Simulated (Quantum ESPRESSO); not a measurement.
Runs of Quantum ESPRESSO 7.5 on AlP. The structure is cubic, space group F-43m (No. 216). The conventional cell has a = 5.451 Å, b = 5.451 Å, c = 5.451 Å, α = 90.00°, β = 90.00°, γ = 90.00°. P (site symmetry -43m) has 4 Al at 2.36 Å as nearest neighbours. Around Al (site symmetry -43m) lie 4 P at 2.36 Å. 

```tsv
task	level	potentials or basis	cell	k mesh	cutoff (eV)	SCF threshold	most ionic steps	forc conv thr	etot conv thr	ion dynamics	gap on the mesh (eV)	pressure (GPa)
relaxation of cell and atoms	PBE	SSSP 1.3 efficiency PBE	relaxed to 20 GPa	8 × 8 × 8	857	4e-10 Ry	40	0.0004 Ry/bohr	1e-05 Ry	bfgs	1.25	20.0
relaxation of cell and atoms	PBE	SSSP 1.3 efficiency PBE	relaxed to 10 GPa	8 × 8 × 8	857	4e-10 Ry	40	0.0004 Ry/bohr	1e-05 Ry	bfgs	1.43	10.0
band structure	r2SCAN	SG15 PBE 1.2	as given	6 × 6 × 6	1020	1e-08 Ry	-	-	-	-	1.88	2.0
relaxation of cell and atoms	PBE	SSSP 1.3 efficiency PBE	relaxed to 0.3 kbar	8 × 8 × 8	857	4e-10 Ry	40	0.0004 Ry/bohr	1e-05 Ry	bfgs	1.63	0.0
relaxation of cell and atoms	PBE	SSSP 1.3 efficiency PBE	relaxed to 30 GPa	8 × 8 × 8	857	4e-10 Ry	40	0.0004 Ry/bohr	1e-05 Ry	bfgs	1.10	30.0
relaxation of cell and atoms	PBE	SSSP 1.3 efficiency PBE	relaxed to 2 GPa	8 × 8 × 8	857	4e-10 Ry	40	0.0004 Ry/bohr	1e-05 Ry	bfgs	(b)	2.0
relaxation of cell and atoms	PBE	SSSP 1.3 efficiency PBE	relaxed to 5 GPa	8 × 8 × 8	857	4e-10 Ry	40	0.0004 Ry/bohr	1e-05 Ry	bfgs	(a)	5.0
```

Alike in all rows: no spin polarisation; smearing fermi-dirac 0.05 eV.

Estimate the missing entries.

(a) 1.52; (b) 1.59.

Caveats: the potentials were made for another functional, which shifts forces and pressure (some runs).

A k mesh can miss the band edges.

The runs don't all hold the same shells in valence.

Wall time of the runs with 2 atoms in the input: PBE cell relaxation (6 runs), 98 s to 2.2 min each on one thread of Arm Neoverse V1; r2SCAN band structure, 1.9 min on 2 MPI ranks of Intel Xeon 6975P-C (Granite Rapids). Launch command of the longest: `OMP_NUM_THREADS=1 pw.x -in pw.in > pw.out`. The times give a sense of scale, and aren't a controlled comparison. The hosts were shared with other jobs.
